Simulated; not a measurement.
LiB: an elastic constant from a strain scan

All numbers below come from an electronic-structure code, DFT PBEsol, scalar-relativistic, plane waves, PAW. Settings: plane waves to 420 eV, k-mesh 12×12×16 (Γ-centred), Gaussian smearing 0.15 eV. No spin polarisation. Energies are free energies at this smearing, counted from the undisturbed cell; pressure is positive in compression.

Reference structure (relaxed at this level; it needn't be the usual structure):

```
Li B
1.0
     3.98628    0.00000    0.00000
    -1.99314    3.45222    0.00000
     0.00000    0.00000    3.10697
Li B
2 2
Direct
  0.33333 0.66667 0.25000
  0.66667 0.33333 0.75000
  0.00000 0.00000 0.25000
  0.00000 0.00000 0.75000
```

The cell is strained by ε times the Voigt pattern (0, 0, 1, 0, 0, 0) (xx, yy, zz, yz, xz, xy; engineering shear) with fractional coordinates fixed. The cell holds 4 atoms in V0 = 42.76 Å³. The stress column is τ = (1/V0) dE/dε, got from the stress tensor σ (compression positive) at each point as −det(1 + εP) σ : P(1 + εP)⁻¹, with P the pattern as a tensor.

```csv
ε,ΔE (meV/atom),τ (GPa)
-0.0400,33.014,-25.961
-0.0300,18.109,-18.796
-0.0200,7.832,-12.085
-0.0100,1.889,-5.803
0.0000,0.000,0.072
0.0100,1.900,5.561
0.0200,7.337,10.684
0.0300,16.078,15.461
0.0350,21.615,17.726
0.0400,?,?
```

Question: Which combination of elastic constants does this scan measure, and how large is it?

Answer: For small ε, τ = τ0 + Kε with K = pᵀCp, which for this pattern is C33 in the Cartesian frame shown. The parabola through τ at ε = -0.0100, 0 and 0.0100 has slope K = 568 GPa at zero. The energies per cell, E = NΔE, of the same two points give K = 2[E(ε₊)/ε₊ − E(ε₋)/ε₋]/[(ε₊ − ε₋)V0] = 568 GPa, in agreement.

Question: Predict the withheld row at ε = 0.0400 from the harmonic law, and compare.

Answer: ΔE = V0(τ0 ε + Kε²/2)/N = 30.518 meV/atom and τ = 22.80 GPa. The calculation gives 27.894 meV/atom and 19.91 GPa: the energy lies 9 % below the harmonic value, as bonds soften when stretched.

In a metal these slopes depend on the k mesh and the smearing.

Cost: 10 runs of about 0.75 core-minutes in all, on Arm Neoverse V1 (shared hosts).